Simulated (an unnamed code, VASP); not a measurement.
**CuO: VASP beside the unnamed code**

Contents of INCAR:

```
PREC     = Accurate       # precision mode
ENCUT    = 520            # plane-wave cutoff, eV
EDIFF    = 1E-7           # SCF threshold, eV
ISMEAR   = -1             # smearing method
SIGMA    = 0.05           # smearing width, eV
LREAL    = False          # projectors in reciprocal space
LASPH    = True           # aspherical terms in the spheres
NELM     = 60             # most SCF steps
ALGO     = Normal         # electronic algorithm
ISIF     = 2              # what is computed and relaxed
LWAVE    = False          # write WAVECAR
LCHARG   = True           # write CHGCAR
GGA      = PE             # functional
LELF     = True           # ELF
LVHAR    = True         
NBANDS   = 16             # bands
```

Contents of KPOINTS:

```
Automatic mesh
0
Gamma
  6 6 6
```

POSCAR

```
CuO
1.0
    0.0000000000      2.1165600000      2.1165600000
    2.1165600000      0.0000000000      2.1165600000
    2.1165600000      2.1165600000      0.0000000000
Cu O
1 1
Direct
    0.0294977200      0.0281008700      0.9080259900
    0.4705022800      0.4718991300      0.5919740100
```

The input input.yaml:

```yaml
crystal:
  lattice:
    - [0.0, 2.11656, 2.11656]
    - [2.11656, 0.0, 2.11656]
    - [2.11656, 2.11656, 0.0]
  atoms:
    - { symbol: Cu, position: [0.02949772, 0.02810087, 0.90802599] }
    - { symbol: O, position: [0.47050228, 0.47189913, 0.59197401] }
hamiltonian:
  xc: pbe
  pseudopotentials: { kind: paw }
kpoints:
  mp_grid: { grid: [6, 6, 6] }
scf:
  occupations: { method: fermi_dirac, width: 0.05 }
output:
  forces: true
  stress: true
  eigenvalues: true
```

The cell comes from a database or a generator and needn't be the stable form of this composition.

Alike in both runs: task single point; functional PBE; k mesh 6 × 6 × 6; occupations fermi-dirac, width 0.05 eV; no spin polarisation.

```csv
,VASP,unnamed code
version,VASP 6.6.1,unnamed code
potentials or method,"VASP PAW PBE potentials, release 64 (Cu, O)",unnamed-code PAW
plane-wave cutoff (eV),520,420
valence electrons in the cell,17,25
```

The unnamed code gave:

```
gap on the k mesh at the Fermi level (eV)       : none
pressure (GPa)                                  : 18.6
largest component of the traceless stress (GPa) : 4.25
rms of the force components (eV/Å)              : 0.511
```

Which values does VASP return?

gap on the k mesh at the Fermi level (eV): none; pressure (GPa): 19.3; largest component of the traceless stress (GPa): 4.54; rms of the force components (eV/Å): 0.564.

Atom by atom the forces differ by 0.053 eV/Å (rms over components). A gap of «none» marks a metal or a gap that the smearing closes. The two sets of potentials don't hold the same shells in valence.

Caveats: an odd number of electrons without spin polarisation forces a metal; a magnetic or distorted state may lie lower; the run has no spin polarisation; the k mesh is coarse (spacing up to 0.43 Å⁻¹), so the values aren't converged (VASP); so large a pressure means that the cell lies far from this level's equilibrium, or that cutoff or potentials fall short (VASP); semilocal functionals often make such compounds metallic where correlation or magnetic order opens a gap, which also shifts bond lengths (VASP); the k mesh is coarse (spacing up to 0.43 Å⁻¹), so the values aren't converged, least of all with exact exchange (unnamed code).

Time and hardware:

- unnamed code: 1.9 s of wall time on 2 threads of an Arm Neoverse V1, started by `dft run input.yaml --threads 2 --pin off --max-ram 5632MiB --backend cpu --events-out ev --progress --plain --runs-dir out`.

Each time is that of a single run on a shared host, so it is rough. A run may also have computed things that aren't shown. The unnamed code was a development build. These times show the scale of the cost.
